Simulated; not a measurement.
## Ionic part of the dielectric constant of AlGaAs₂, mode by mode

Computed with DFT PBE, scalar-relativistic, plane waves, PAW. Settings: 420 eV plane-wave cutoff, Γ-centred 12×12×12 mesh, fixed occupations. No spin polarisation. Phonons by linear response, acoustic sum rule imposed.

It takes space group R3m (No. 160, trigonal). Conventional cell: a = 4.057 Å, b = 4.057 Å, c = 19.871 Å, α = 90.00°, β = 90.00°, γ = 120.00°. Al (site symmetry 3m) has 4 As at 2.48 Å as nearest neighbours. Around Ga (site symmetry 3m) lie 4 As at 2.49 Å. As (site symmetry 3m) is surrounded by 1 Al at 2.48 Å and 3 Ga at 2.49 Å. As (site symmetry 3m) is surrounded by 3 Al at 2.48 Å and 1 Ga at 2.49 Å.

The run warned that the force constants aren't converged on this k mesh, so the frequencies and all that is formed from them are rough.

The primitive cell has V = 94.43 Å³ and ε∞,yy = 11.958. Each polar mode adds Δε = (4.92064×10⁷/V)·S/ν² along y, with S its oscillator strength in e²/amu, ν in cm⁻¹ and V in Å³.

Q: From these modes, find each Δε and ε0,yy.
| ν (cm⁻¹) | S_yy (e²/amu) |
| --- | --- |
| 66.3 | 0.00051 |
| 244.7 | 0.1177 |
| 343.7 | 0.2383 |

A:
```csv
ν (cm⁻¹),Δε
66.3,0.06
244.7,1.02
343.7,1.05
```

The sum is 2.136, so ε0,yy = 14.09; the run's tensor has 14.09.

Q: Where do the longitudinal modes lie for a wave vector along y?

A: At 66, 253, 360 cm⁻¹. The Lyddane–Sachs–Teller product Π(ν_LO/ν_TO)² = 1.18 matches ε0/ε∞ = 1.18.

Whether AlGaAs2 exists in this form wasn't checked.

The ionic response along y comes almost entirely from the modes at 244.7 and 343.7 cm⁻¹, probably GaAs-like and AlAs-like optical vibrations respectively. Aluminium's lower mass raises both the frequency and the oscillator strength of the upper mode, but mass largely cancels in S/ν². The similar contributions therefore suggest comparable effective charges and bond stiffnesses, though their small difference supports no ranking. The 66.3 cm⁻¹ mode is probably a transverse acoustic branch folded back to Γ by the cation ordering. Neighbouring cations and anions then move largely together, leaving so little dipole that even its softness cannot make it important.

The total of 14.09 is higher than expected for an AlAs–GaAs compound, mainly because the electronic part is too large, as is common when a semilocal functional underestimates the gap. The ionic part is of the usual size for these arsenides. The Lyddane–Sachs–Teller agreement shows internal consistency, not accurate frequencies, since both sides derive from the same force constants and charges.

A run of the PBE phonon calculation behind this took 26 min (wall time) on 2 threads of Intel Xeon 6975P-C (Granite Rapids), with a peak memory of 5.1 GiB. Launch command: `dft run input.yaml --threads 2 --pin off --max-ram 7168MiB --backend cpu --events-out ev --progress --plain --runs-dir out`. The host was shared with other jobs. The program was a development build.
